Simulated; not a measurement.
All numbers below come from an electronic-structure code, DFT PBE, scalar-relativistic, plane waves, PAW. All cells share a 420 eV cutoff and Γ-centred k meshes spaced at most about 0.3 Å⁻¹ (about 0.25 or finer for metals, 2π included). No spin polarisation.

Temperature and zero-point effects are left out.

Two relaxed structures of SbRh:

A.

```yaml
crystal:
  lattice:
    - [4.54778, 0.00000, 0.00000]
    - [0.00000, 3.25912, 0.00000]
    - [0.00000, 0.00000, 5.08524]
  atoms:
    - { symbol: Sb, position: [0.75000, 0.00000, 0.74665] }
    - { symbol: Sb, position: [0.25000, 0.00000, 0.25335] }
    - { symbol: Rh, position: [0.75000, 0.50000, 0.18533] }
    - { symbol: Rh, position: [0.25000, 0.50000, 0.81467] }
```

B.

```yaml
crystal:
  lattice:
    - [6.03745, 0.00000, 0.00000]
    - [0.00000, 3.92112, 0.00000]
    - [0.00000, 0.00000, 6.42425]
  atoms:
    - { symbol: Sb, position: [0.80320, 0.75000, 0.59177] }
    - { symbol: Sb, position: [0.19680, 0.25000, 0.40823] }
    - { symbol: Sb, position: [0.69680, 0.25000, 0.09177] }
    - { symbol: Sb, position: [0.30320, 0.75000, 0.90823] }
    - { symbol: Rh, position: [0.99396, 0.75000, 0.19457] }
    - { symbol: Rh, position: [0.00604, 0.25000, 0.80543] }
    - { symbol: Rh, position: [0.50604, 0.25000, 0.69457] }
    - { symbol: Rh, position: [0.49396, 0.75000, 0.30543] }
```

Task: Which form is favoured at zero pressure, and by what margin per atom?

Result: B is lower, by 0.33 eV/atom. A has the AuCd (B19) type, space group Pmma (No. 51), 18.8 Å³/atom and no gap on its mesh; B has the MnP type, space group Pnma (No. 62), 19.0 Å³/atom and no gap. Counting Sb atoms around Rh (those within 1.25 times the shortest such distance or 1.15 times the sum of covalent radii; a plus sign parts nearer from farther groups), A has Rh 6+2 and B has Rh 6. Origin: A, invented; B, reached from a cell as deposited in COD, among other starts.

Spin–orbit coupling, which can matter for Sb, is left out. Cells relaxed within their symmetry can be saddle points.
